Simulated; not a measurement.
A crystal relaxed with r2SCAN in a PAW code has space group R-3:H (No. 148) and a = 5.299 Å, c = 14.060 Å.

| atom | site | x | y | z |
| --- | --- | --- | --- | --- |
| Zn | 6c | 0.3333 | 0.6667 | 0.3018 |
| Sn | 6c | 0.6667 | 0.3333 | 0.1836 |
| Xx | 18f | 0.9926 | 0.2987 | 0.2481 |

r2SCAN gives an indirect gap of 2.20 eV, from k = (-0.021, 0.094, 1/4) to Γ; the least direct gap is 2.27 eV at Γ. The HSE06 gap is indirect, 3.36 eV (k = (-0.021, 0.094, 1/4) to Γ), below the direct gap of 3.43 eV at Γ. The PBE0 gap is indirect, 4.06 eV (k = (-0.021, 0.094, 1/4) to Γ), below the direct gap of 4.14 eV at Γ. Meshes: r2SCAN 6×6×6, HSE06 4×4×4, PBE0 4×4×4.

Question: Which element is Xx?
A. Te
B. S
C. Se
D. O

Answer: D. Xx is O: a 10-atom cell of ZnSnO3 (R-3) from a materials database. Around Zn lie 6 O at 2.03–2.29 Å; around Sn lie 6 O at 2.04–2.12 Å; around O lie 2 Zn at 2.03–2.29 Å and 2 Sn at 2.04–2.12 Å.

Calculated for a static, non-magnetic cell.

Spin-orbit coupling is left out, which matters wherever the heavy atoms make up the band edges.

Where an edge lies off the special points, it is a point of the mesh or the k point where a search put PBE's edge or least direct gap, reused for the other functionals, whose own edges may lie a little apart.

Coordinates of k points refer to the reciprocal vectors of the primitive cell of the runs.

The meshes of the hybrids are coarse, so their gaps aren't converged to the digits shown.

Wall time of the runs with 10 atoms in the input: PBE band structure, 8.1 s; r2SCAN single point, 13 s; PBE relaxation, 36 s; r2SCAN relaxation, 63 s; PBE0 single point, 2.4 min; HSE06 single point, 2.5 min. They ran on 4 threads of Arm Neoverse V1. Each time covers all that its run computed. The hosts were shared, and the program was a development build.
